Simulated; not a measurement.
Crystal: Bi2Pd (Urvantsevite).

```xyz
3
Lattice="-1.6810 1.6810 6.4915 1.6810 -1.6810 6.4915 1.6810 1.6810 -6.4915" Properties=species:S:1:pos:R:3 pbc="T T T"
Bi    0.0000    0.0000    8.2702
Bi    0.0000    0.0000    4.7128
Pd    0.0000    0.0000    0.0000
```

* Program: an electronic-structure code
* Task: relaxation of cell and atoms
* Functional: PBEsol
* Dispersion: D3(BJ)
* Potentials or basis: built-in PAW
* Cutoff: 420 eV (not typed: the program's choice for these potentials)
* k mesh: 11 × 11 × 11
* Occupations: fermi-dirac, width 0.05 eV
* Spin: no spin polarisation

At the start: volume 24.46 Å³/atom.

Q: Where does the relaxation end?

A: It ends after 6 steps and the volume is 22.79 Å³/atom (-6.8 %); space group I4/mmm (No. 139, to 0.05 Å).

Step by step:
```
step  energy change (eV)  largest force (eV/Å)  volume (Å³)
   1              0.0000                0.1016        73.37
   2             -0.0399                0.0507        65.20
   3             -0.0824                0.0283        68.96
   4             -0.0844                0.0155        68.39
   5             -0.0845                0.0028        68.37
   6             -0.0832                0.0025        68.37
```

Final structure:
```cif
data_structure
_symmetry_space_group_name_H-M 'P 1'
_symmetry_Int_Tables_number 1
_cell_length_a 6.6689
_cell_length_b 6.6689
_cell_length_c 6.6689
_cell_angle_alpha 151.273
_cell_angle_beta 151.273
_cell_angle_gamma 41.075
_cell_volume 68.37
loop_
_atom_site_label
_atom_site_type_symbol
_atom_site_fract_x
_atom_site_fract_y
_atom_site_fract_z
_atom_site_occupancy
Bi1 Bi 0.64039 0.64039 0.00000 1
Bi2 Bi 0.35961 0.35961 0.00000 1
Pd1 Pd 0.00000 0.00000 0.00000 1
```

Caveat: the plane-wave basis is chosen anew once the cell has moved, so the energies of steps on either side of that aren't comparable; pairwise dispersion overbinds metals, which lowers pressure and volume; the PAW data sets come from PBE, with cores solved anew for the run's functional, which leaves a small shift of forces and pressure.

Cost: the PBEsol+D3(BJ) cell relaxation behind this (3 atoms in its input) needed 51 s of wall time on 2 threads of Arm Neoverse V2, with a peak memory of 0.52 GiB. The command was `dft run input.yaml --threads 2 --pin off --max-ram 5632MiB --backend cpu --events-out ev --progress --plain --runs-dir out`. The host was shared, so the time is rough. The program was a development build.
